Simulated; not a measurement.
The system is ZnF2.

```
CELL_PARAMETERS angstrom
4.70480 0.00000 0.00000
0.00000 4.70480 0.00000
0.00000 0.00000 3.13380
ATOMIC_POSITIONS crystal
Zn 0.50000 0.50000 0.50000
Zn 0.00000 0.00000 0.00000
F 0.80240 0.19760 0.50000
F 0.69760 0.69760 0.00000
F 0.19760 0.80240 0.50000
F 0.30240 0.30240 0.00000
```

Base run:

| Property | Result |
| --- | --- |
| Program | unnamed code |
| Functional | PBEsol |
| Potentials or basis | all-electron LAPW, scalar-relativistic |
| Cutoff | 390 eV (chosen from the basis error) |
| Basis error allowed | 0.002 eV/atom |
| k mesh | 6 × 6 × 9 |
| Occupations | fermi-dirac, width 0.05 eV |
| Spin | no spin polarisation |

Its results: band gap on the k mesh 3.43 eV, direct; pressure 0.1 GPa; largest force 0.071 eV/Å.

Q: After a change of settings the same cell gave: band gap on the k mesh 4.28 eV, direct; pressure -0.5 GPa; largest force 0.051 eV/Å. Which change was it?
A. functional from PBEsol to r2SCAN
B. functional from PBEsol to PBE
C. functional from PBEsol to LDA

A: A.

r2SCAN gives the wider gap, since meta-GGAs in the generalised Kohn-Sham scheme recover part of the derivative discontinuity.

Wall-clock times with 6 atoms in the input: LDA band structure, 29 s; PBEsol band structure, 30 s; PBE band structure, 30 s; r2SCAN band structure, 34 s. They ran on 4 threads of Arm Neoverse V1. Each time covers all that its run computed. The hosts were shared, and the program was a development build.
